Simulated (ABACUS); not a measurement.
# PIr2 under changes of volume

One of the cells (14.131 Å³/atom); the others are scaled copies at fixed shape and fractional positions:

```
CELL_PARAMETERS angstrom
0.00000 2.76750 2.76750
2.76750 0.00000 2.76750
2.76750 2.76750 0.00000
ATOMIC_POSITIONS crystal
Ir 0.75000 0.75000 0.75000
Ir 0.25000 0.25000 0.25000
P 0.00000 0.00000 0.00000
```

- Program: ABACUS 3.10.1
- Functional: PBE
- Potentials or basis: PseudoDojo NC SR 0.4.1 PBE standard
- Cutoff: 925 eV
- Density cutoff: 3701 eV
- Basis: plane waves
- k mesh: 8 × 8 × 8
- Occupations: fermi-dirac, width 0.05 eV
- Spin: no spin polarisation

```tsv
volume (Å³/atom)	energy over the lowest point (meV/atom)	pressure (GPa)
13.283	?	?
13.566	61.64	22.3
13.848	29.02	14.8
14.131	8.92	8.1
14.414	0.00	2.1
14.696	1.02	-3.2
14.979	10.90	-7.9
```

Task: What does the run at 13.283 Å³/atom give?

Result: Energy over the lowest point 108.32 meV/atom; pressure 30.7 GPa.

Worked out: A Birch-Murnaghan fit of order 3 (a polynomial in V^(-2/3)) to the other rows has its minimum at 14.52 Å³/atom with B0 = V·E''(V) = 276 GPa and B' = 5.1. It gives 108.55 meV/atom at 13.283 Å³/atom, against the run's 108.32, and -dE/dV = 30.9 GPa, against 30.7.

Energies are extrapolated to zero smearing.

Cost: 7 timed runs behind this (PBE equation of state; inputs of 3 atoms) needed 4 to 4.5 s of wall time each (median 4 s), on 4 MPI ranks of AMD EPYC 9R45 (Zen 5). Launch command: `OMP_NUM_THREADS=1 mpirun -np 4 abacus > log`. The hosts were shared, so the times are rough.
